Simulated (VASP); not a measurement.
Input of a VASP 6.6.1 run:

INCAR

```
ADDGRID  = F            
ALGO     = Normal         # electronic algorithm
EDIFF    = 1E-8           # SCF threshold, eV
ENCUT    = 900            # plane-wave cutoff, eV
GGA      = PS             # functional
ISIF     = 2              # what is computed and relaxed
ISMEAR   = 1              # smearing method
LASPH    = T              # aspherical terms in the spheres
LCHARG   = F              # write CHGCAR
LREAL    = F              # projectors in reciprocal space
LWAVE    = F              # write WAVECAR
NELM     = 100            # most SCF steps
PREC     = Accurate       # precision mode
SIGMA    = 0.1            # smearing width, eV
```

The input KPOINTS:

```
k-points
0
Gamma
  17 17 12
```

POSCAR

```
LiHPd
1.0
    2.7794667000      0.0000000000      0.0000000000
    0.0000000000      2.7794667000      0.0000000000
    0.0000000000      0.0000000000      3.9043154300
Pd Li H
1 1 1
Direct
    0.0000000000      0.0000000000      0.0000000000
    0.5000000000      0.5000000000      0.5000000000
    0.5000000000      0.5000000000      0.0000000000
```

Potentials or basis: VASP PAW PBE potentials, release 64 (Pd, Li_sv, H_s).

Run with:

```sh
$ cat potpaw_PBE.64/Pd/POTCAR potpaw_PBE.64/Li_sv/POTCAR potpaw_PBE.64/H_s/POTCAR > POTCAR
$ mpirun -np 1 vasp_std > vasp.out
```

(1) Estimate the pressure.

(2) What does it give for the band gap on the k mesh?

## Answers

(1) -1.8 GPa.

(2) none (metal or under the smearing width).

Caveat: the PAW data sets were made with another functional, which shifts forces and pressure a little.

The PBEsol single point behind this (3 atoms in its input) took 4.2 min (wall time) on one MPI rank of AMD EPYC 7R43 (Zen 3). The host was shared with other jobs, which can slow a run.
